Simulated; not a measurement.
# ScF3: strain energy, fitted

ScF3, Pm-3m, a = 3.973 Å. The structure is a COD entry; whether it is the stable form wasn't checked. The program: LDA, PAW, 420 eV, Γ-centred 6×6×6 mesh on 4 atoms, Gaussian smearing 0.02 eV; no spin polarisation. Series: uniaxial strain along a, with b, c and atoms relaxed; x is the strain in per cent. y is the free energy over the unstrained cell, V0 = 15.678 Å³/atom.

| x (%) | y (meV/atom) |
| --- | --- |
| -3.0 | ? |
| -2.0 | 5.78 |
| -1.0 | 1.45 |
| 0.0 | 0.00 |
| 1.0 | 1.33 |
| 2.0 | 5.10 |
| 3.0 | 11.08 |

Fit y = c2 x² + c3 x³ to the other rows, turn c2 into a modulus, and predict the missing energy.

Least squares on the rows shown. y = 1.361 x² − 0.04326 x³. In eV per unit strain² c2 is 13.61; this is Young's modulus along the axis (E = ½ Y V0 ε²): 2 × 13.61 × 160.2 / (15.678) = 278 GPa. At x = -3.0 the fit asked for gives 13.42 meV/atom. The run gave 13.59 meV/atom, so the fit is 0.17 meV/atom too low, 1.3 % of the span of the series, against an rms of 0.02 meV/atom on the fitted rows. The row lies outside the fitted range. With a term in x⁴ added, a fit to the same known rows predicts 13.35 meV/atom, further off still.

Run times: 14 of the runs behind this (inputs of 4 atoms) needed 1.7 to 21 s of wall time each (median 8.6 s), on one thread of Arm Neoverse V1 or Intel Xeon at 2.7 GHz. Among them: LDA single point, 1.7 s; LDA cell relaxation (6 runs), 20 to 21 s each. This isn't a like-for-like benchmark. The hosts were shared, so the times are rough. The program was a development build.
